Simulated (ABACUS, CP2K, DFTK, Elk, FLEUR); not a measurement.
## Pb: energy against volume and a worked fit

```
CELL_PARAMETERS angstrom
3.50021 0.00000 0.00000
1.75010 3.03127 0.00000
1.75010 1.01042 2.85791
ATOMIC_POSITIONS crystal
Pb 0.00000 0.00000 0.00000
```

The cell was scaled at fixed shape and fractions and run with CP2K, POTENTIAL_UZH Pb GTH-PBE-q4; TZVP-MOLOPT-PBE-GTH basis; PBEsol, k mesh 9 × 9 × 9 on the cell of 1 atom, fermi-dirac occupations of 0.05 eV, no spin polarisation, no spin-orbit coupling. The potentials were made for PBE. Energies are those that the program minimises, any entropy of the smearing included. For a metal such a mesh isn't converged to the digits shown.

```tsv
V (Å³/atom)	energy over the lowest row (meV/atom)
28.5032	60.56
29.1097	38.83
29.7161	?
30.3226	10.73
30.9290	3.41
31.5355	0.00
32.1419	0.11
```

**Question.** Fit the third-order Birch-Murnaghan form, give V0, B0 and B′, and predict the energy left open.

**Answer.** With y = (V0/V)^(2/3), E = E0 + (9 V0 B0/16) [(y - 1)³ B′ + (y - 1)² (6 - 4y)]. Least squares through the rows shown give V0 = 31.8145 Å³/atom, E0 = -0.37 meV, B0 = 46.79 GPa (1 eV/Å³ = 160.218 GPa) and B′ = 4.23, with a largest miss of 0.01 meV. At V = 29.7161 the form with these constants gives 22.39 meV; the run gave 22.39 meV an atom. Other set-ups at this level, from all their volumes (Å³/atom, GPa): ABACUS, PseudoDojo NC SR 0.4.1 PBEsol standard, plane waves: V0 29.951, B0 49.28; DFTK, PseudoDojo SR PBEsol 0.4.1 standard (PBEsol): V0 29.953, B0 49.25; Elk, all-electron APW+lo, large basis: V0 29.961, B0 48.99; FLEUR, all-electron, FLAPW: V0 29.963, B0 49.18. Measured volume: 30.32 Å³/atom at 298.15 K (COD entry, doi:10.1063/1.1698520), so the fit lies +4.9 % from it. The runs are for a static lattice.

Wall time of the runs, where recorded: PBEsol equation of state in CP2K, 1.8 min on one thread. The times give a sense of scale. The hosts were shared, so the times are rough.
